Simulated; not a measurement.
# Co3N (P6_322): reference runs, part 2 of 2

## (3) Single point, PBE, collinear spin, ferromagnetic start (atoms moved at random, drawn with an rms of 0.05 Å)

File input.yaml:

```yaml
crystal:
  lattice:
    - [4.5416723588, 0.0, 0.0]
    - [-2.2708361794, 3.9332036384, 0.0]
    - [0.0, 0.0, 4.2755360601]
  atoms:
    - { symbol: Co, position: [0.316136, 0.000958, 0.00132], spin: 2.0 }
    - { symbol: Co, position: [0.69099, 0.676507, -0.006484], spin: 2.0 }
    - { symbol: Co, position: [0.680942, 0.006023, 0.499357], spin: 2.0 }
    - { symbol: Co, position: [-0.005377, 0.314113, -0.011189], spin: 2.0 }
    - { symbol: Co, position: [0.323654, 0.323282, 0.497743], spin: 2.0 }
    - { symbol: Co, position: [0.00056, 0.6812, 0.494899], spin: 2.0 }
    - { symbol: "N", position: [0.341072, 0.674182, 0.227775] }
    - { symbol: "N", position: [0.666818, 0.327681, 0.745882] }
hamiltonian:
  xc: pbe
  pseudopotentials: { kind: paw }
magnetization:
  spin_polarized: true
kpoints:
  mp_grid: { grid: [7, 7, 6] }
scf:
  occupations: { method: fermi_dirac, width: 0.05 }
output:
  forces: true
  stress: true
  eigenvalues: true
```

Potentials or basis: built-in PAW.

Launch:

```console
$ dft run input.yaml --threads 4 --pin off --max-ram 10240MiB --backend cpu --events-out ev --progress --plain --runs-dir out
```

What it wrote:

```text
Warning: RAYON_NUM_THREADS=4 ignored (pool sized by the plan → 4); use --threads N
Engine: dft, x86_64-unknown-linux-gnu
Pseudopotentials: kind: paw
Pseudopotential: Co, paw, valence charge 17, recommended cutoff 420 eV (normal), Co.paw
Pseudopotential: N, paw, valence charge 5, recommended cutoff 420 eV (normal), N.paw
Functional definition: PBE
  parameter kappa = 0.804
  parameter beta = 0.06672455060314922
  exchange = pbe_x(kappa = kappa, mu = beta*pi^2/3)
  correlation = pbe_c(beta = beta)
Crystal: 8 atoms, lattice volume = 76.375 Å³
Basis set: ecut = 420 eV, 1497 PW (Γ), exchange–correlation on 64×64×60 points (8 copies of the dense FFT grid, shifted against one another)
Bands: 75, of which v1, the nominal top of the filled ones, is band 56 counted from 1 (55 counted from 0)
Symmetry: 1 space group operations
Space group: P1 (ITA 1), of the structure as read, at distance tolerance 4.2e-5 Å
Magnetic group: BNS 1.1 (UNI 1), of the structure as read, at distance tolerance 4.2e-5 Å
k-points: 148 of 294 (time reversal used)
[... 56 lines left out ...]
  Σ components = -31524.130527   (vs F -31524.130527, Δ=0.00e0)
--- Forces (eV/Å), atoms counted from 1 ---
  atom   1  Co     0.51751427     0.24446340    -0.36316079
  atom   2  Co    -0.62976681    -0.25721986     0.19957574
  atom   3  Co    -0.21267789    -0.53582384    -0.59475241
  atom   4  Co     0.17775321     0.64525482     0.52158553
  atom   5  Co    -0.02684961     0.46384839    -0.29191920
  atom   6  Co     0.40019802    -0.33126787    -0.12262786
  atom   7  N      0.07359532    -0.47140085     0.70784399
  atom   8  N     -0.29978070     0.24216052    -0.05654212
  max |Σ_I F_I| component: 1.47e-5 eV/Å
--- Stress (GPa, compression-positive) ---
        1.244444      -0.989071       0.412288
       -0.989072       1.024174       0.298600
        0.412288       0.298599       2.251544
  P = ⅓ Tr σ = 1.5067 GPa (15.067 kbar)
--- Band table (eV; the first three rows and the last of 296) ---
  k-point 0 ↑: bands = ["-77.6035", "-77.5851", "-77.5241", "-77.5126", "-77.4903", "-77.4716", "-41.1147", "-41.0476", "-41.0352", "-40.9955", "-40.9748", "-40.9560", "-40.9120", "-40.8396", "-40.8330", "-40.7850", "-40.7719", "-40.7536", "-40.7363", "-40.7181", "-40.6540", "-40.6086", "-40.5913", "-40.5682", "0.4703", "1.7668", "10.1305", "10.7715", "10.8511", "11.1837", "11.2445", "11.8137", "12.1432", "14.3061", "14.4435", "14.4855", "14.7655", "14.9638", "15.0236", "15.3198", "15.5491", "15.7326", "15.7391", "15.7783", "15.7998", "15.8034", "16.2409", "16.2959", "16.3858", "16.4739", "16.9285", "16.9837", "17.0172", "17.1689", "17.3149", "17.3261", "18.0021", "18.0503", "18.5855", "18.9971", "19.2049", "19.2233", "19.7183", "19.9548", "23.9229", "24.1517", "24.3268", "25.5053", "26.1131", "26.3568", "28.8891", "29.3139", "29.4290", "30.1264", "30.2471"]
  k-point 1 ↑: bands = ["-77.6029", "-77.5851", "-77.5235", "-77.5134", "-77.4905", "-77.4717", "-41.1061", "-41.0598", "-41.0426", "-40.9905", "-40.9673", "-40.9564", "-40.9095", "-40.8419", "-40.8351", "-40.7933", "-40.7669", "-40.7511", "-40.7360", "-40.7156", "-40.6531", "-40.6081", "-40.5931", "-40.5689", "0.5558", "1.6931", "10.1300", "10.5836", "10.7800", "11.2307", "11.2956", "11.4552", "12.7248", "14.3575", "14.4499", "14.6654", "14.8260", "14.9883", "15.0415", "15.2732", "15.4981", "15.5651", "15.6273", "15.6670", "15.7007", "15.8880", "16.3784", "16.4131", "16.4389", "16.6393", "16.8450", "16.9484", "16.9742", "17.0268", "17.2873", "17.3186", "17.8596", "18.1783", "18.7382", "18.7571", "18.8249", "19.5622", "19.6543", "20.3697", "23.3214", "24.2765", "24.7052", "25.1020", "25.3241", "26.3376", "28.5939", "28.9014", "29.6255", "30.3418", "31.5492"]
  k-point 2 ↑: bands = ["-77.6019", "-77.5851", "-77.5217", "-77.5157", "-77.4910", "-77.4718", "-41.0868", "-41.0731", "-41.0575", "-40.9958", "-40.9603", "-40.9473", "-40.9038", "-40.8470", "-40.8392", "-40.8052", "-40.7594", "-40.7484", "-40.7339", "-40.7107", "-40.6502", "-40.6171", "-40.5922", "-40.5676", "0.7801", "1.4917", "10.1669", "10.4351", "10.5544", "10.7735", "11.4494", "11.5957", "13.4508", "14.4029", "14.6144", "14.9406", "14.9677", "15.0111", "15.0897", "15.2016", "15.3666", "15.3936", "15.4626", "15.5233", "15.5858", "15.7866", "16.5342", "16.5628", "16.6147", "16.6521", "16.7132", "16.8699", "16.9547", "17.0099", "17.1585", "17.2873", "17.6259", "18.1869", "18.5986", "18.7748", "19.1421", "19.6027", "19.7151", "20.5140", "22.5851", "23.7631", "24.7694", "25.1526", "25.5604", "25.6100", "28.3511", "28.5680", "29.7134", "30.7528", "31.2703"]
  k-point 147 ↓: bands = ["-76.4491", "-76.4065", "-76.3897", "-76.3622", "-76.2815", "-76.2646", "-40.1807", "-40.1123", "-40.0989", "-40.0419", "-39.9209", "-39.8951", "-39.7199", "-39.6274", "-39.6080", "-39.5943", "-39.5115", "-39.5075", "-39.4812", "-39.4604", "-39.4451", "-39.3968", "-39.3601", "-39.3455", "0.8701", "1.4764", "9.8146", "10.4120", "10.8157", "11.2671", "11.8008", "11.9111", "13.8492", "14.7269", "14.9334", "15.0568", "15.2218", "15.3773", "15.5789", "15.7916", "15.9755", "16.2294", "16.5428", "16.7563", "16.7759", "17.1714", "17.3562", "17.4976", "17.6406", "17.7999", "17.8533", "17.9127", "18.1970", "18.3326", "18.4069", "18.5403", "18.7491", "18.8189", "18.9320", "19.5716", "19.7812", "20.0896", "20.6049", "22.0409", "22.3727", "23.2275", "24.6823", "26.3006", "26.8592", "27.7150", "28.9533", "29.7859", "30.1975", "30.7235", "31.3148"]
```

It took 71 s on 4 threads of Intel Xeon Platinum 8375C at 2.90GHz (Ice Lake), shared host; peak memory 1.4 GiB.

What came out:

```
Free energy            : -31524.1305 eV
Pressure               : 1.5 GPa
Largest force          : 0.854 eV/Å
Band gap on the k mesh : none (metal or under the smearing width)
Net moment             : 5.61 μB per cell
Absolute moment        : 6.17 μB per cell
Site moments           : Co +0.80, +0.87, +0.90, +0.86, +1.03, +1.05; N -0.03 μB
```

Forces in eV/Å, atoms in the order of the input:
```
Co   0.518  0.244 -0.363
Co  -0.630 -0.257  0.200
Co  -0.213 -0.536 -0.595
Co   0.178  0.645  0.522
Co  -0.027  0.464 -0.292
Co   0.400 -0.331 -0.123
N    0.074 -0.471  0.708
N   -0.300  0.242 -0.057
```

Levels at points of the mesh, in eV from the Fermi level:
Spin up:
| k point | band 56 | band 57 | band 58 | band 59 | band 60 | band 61 | band 62 | band 63 |
| --- | --- | --- | --- | --- | --- | --- | --- | --- |
| (0.00, 0.00, 0.00) | -0.86 | -0.18 | -0.13 | 0.40 | 0.81 | 1.02 | 1.04 | 1.54 |
| (0.00, 0.00, -0.50) | -1.08 | -0.49 | -0.47 | 0.76 | 0.89 | 1.07 | 1.11 | 1.83 |
Spin down:
| k point | band 50 | band 51 | band 52 | band 53 | band 54 | band 55 | band 56 | band 57 |
| --- | --- | --- | --- | --- | --- | --- | --- | --- |
| (0.00, 0.00, 0.00) | -0.80 | -0.26 | -0.15 | -0.13 | 0.10 | 0.29 | 0.33 | 0.77 |
| (0.00, 0.00, -0.50) | -0.43 | -0.31 | -0.27 | -0.19 | -0.13 | -0.02 | 0.00 | 0.53 |

Caveat: the pressure holds a Pulay correction of +0.4 GPa for the finite cutoff.
